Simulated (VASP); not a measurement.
Input of a VASP 6.6.1 run:

Contents of INCAR:

```
SYSTEM = Si2N2O
PREC = Accurate ; ENCUT = 700
EDIFF = 1E-7 ; ISMEAR = 0
SIGMA = 0.02 ; LREAL = .False.
LASPH = .True. ; NELM = 80
ALGO = Normal ; ISIF = 2
LWAVE = .False. ; LCHARG = .False.
GGA = PS
```

Contents of KPOINTS:

```
Automatic mesh
0
Gamma
  4 4 4
  0 0 0
```

File POSCAR:

```
Si2N2O
1.0
    4.4640200000     -2.7596800000      0.0000000000
    4.4640200000      2.7596800000      0.0000000000
    0.0000000000      0.0000000000      4.8669700000
Si N O
4 4 2
Direct
    0.0260900000      0.3274600000      0.2710200000
    0.9739100000      0.6725400000      0.7710200000
    0.3274600000      0.0260900000      0.7710200000
    0.6725400000      0.9739100000      0.2710200000
    0.0944900000      0.3425100000      0.6160400000
    0.9055100000      0.6574900000      0.1160400000
    0.3425100000      0.0944900000      0.1160400000
    0.6574900000      0.9055100000      0.6160400000
    0.7890900000      0.2109100000      0.2186000000
    0.2109100000      0.7890900000      0.7186000000
```

Potentials or basis: VASP PAW PBE potentials, release 64 (Si, N, O).

Run with:

```console
$ cat potpaw_PBE.64/Si/POTCAR potpaw_PBE.64/N/POTCAR potpaw_PBE.64/O/POTCAR > POTCAR
$ mpirun -np 1 vasp_std > vasp.out
```

Question: What does it give for the largest force?

Answer: 0.011 eV/Å.

Question: Estimate the pressure.

Answer: 0.0 GPa.

Stress tensor (GPa, compression positive):
```
-0.04  0.00  0.00
 0.00  0.06  0.00
 0.00  0.00 -0.02
```

Caveat: the PAW data sets were made with another functional, which shifts forces and pressure a little.

Run time: the PBEsol single point behind this (10 atoms in its input) needed 54 s of wall time on one MPI rank of Intel Xeon 6975P-C (Granite Rapids). The host was shared with other jobs.
